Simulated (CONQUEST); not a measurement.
Crystal: Ge.

```
Ge
1.0
     4.00068    0.00000    0.00000
     0.00000    4.00068    0.00000
     0.00000    0.00000    5.65782
Ge
4
Cartesian
  0.0000 2.0003 1.4145
  2.0003 0.0000 4.2434
  0.0000 0.0000 2.8289
  2.0003 2.0003 0.0000
```

Base run:

- Program: CONQUEST 1.3
- Functional: PBE
- Potentials or basis: PseudoDojo NC PBE, DZP, grid cutoff 120 Ha
- k mesh: 7 × 7 × 5
- Occupations: fermi-dirac, width 0.05 eV
- Spin: no spin polarisation

Its results: band gap on the k mesh none (metal or under the smearing width); pressure 4.2 GPa.

Question: The run is repeated on the same cell with these changes: potentials or basis from PseudoDojo NC PBE, DZP, grid cutoff 120 Ha to PseudoDojo NC PBE, SZP, grid cutoff 120 Ha. What comes out?

Answer: Band gap on the k mesh 0.33 eV; pressure 8.2 GPa.

Caveats: the basis of atomic orbitals isn't converged, which shifts pressures, moduli and gaps; the run breaks the cell's symmetry a little; the box holds several primitive cells, so bands are folded and the points are those of the box's own zone (some runs); the atomic basis is small (some runs); an odd mesh through Γ misses points on the zone boundary, where band edges often lie (some runs).

Of two timed runs behind this (PBE single point), the shorter took 27 s of wall time and the longer 39 s, on one thread of AMD EPYC 9R45 (Zen 5) or Intel Xeon 6975P-C (Granite Rapids). Launch command: `Conquest`. The hosts were shared, so the times are rough.
